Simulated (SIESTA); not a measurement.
Runs of SIESTA 5.4.2 on TiAs. Symmetry: P6_3/mmc, No. 194, hexagonal system. The conventional cell has a = 3.680 Å, b = 3.680 Å, c = 6.024 Å, α = 90.00°, β = 90.00°, γ = 120.00°. Around As (site symmetry -6m2) lie 6 Ti at 2.60 Å. Ti (site symmetry -3m) is surrounded by 6 As at 2.60 Å. The cell is a database's computed one.

```csv
level,U,gap on the mesh (eV),pressure (GPa)
PBEsol+U,Ti d U = 4 eV,none,4.3
PBEsol+U,Ti d U = 6 eV,none,8.6
PBEsol+U,Ti d U = 2 eV,none,1.0
PBEsol,-,none,(a)
```

Alike in all rows: task density of states; potentials or basis PseudoDojo 0.4 standard (PBEsol files), DZP (energy shift 0.003 Ry; two zetas on semicore shells); no spin polarisation; cell as given; k mesh 6 × 6 × 4; smearing fermi-dirac 0.05 eV; grid cutoff 800 Ry; energy shift 0.003 Ry.

Question: Fill in the values left out.

Answer: (a) -1.9.

Caveats: the basis of atomic orbitals isn't converged, which shifts pressures, moduli and gaps; U without spin polarisation on a metal has little footing (some runs); the U is typed as a test and isn't derived for this compound (some runs).

A k mesh can miss the band edges, and the runs leave out spin-orbit coupling on As.

A gap of «none» marks a metal or a gap under the smearing width.

Cost: 4 timed runs behind this (inputs of 4 atoms) took 88 s to 7.3 min of wall time each, on one thread of Intel Xeon 6975P-C (Granite Rapids). Launch command of the longest: `siesta < TiAs.fdf > TiAs.out 2>&1`. The hosts were shared with other jobs, which can slow a run.
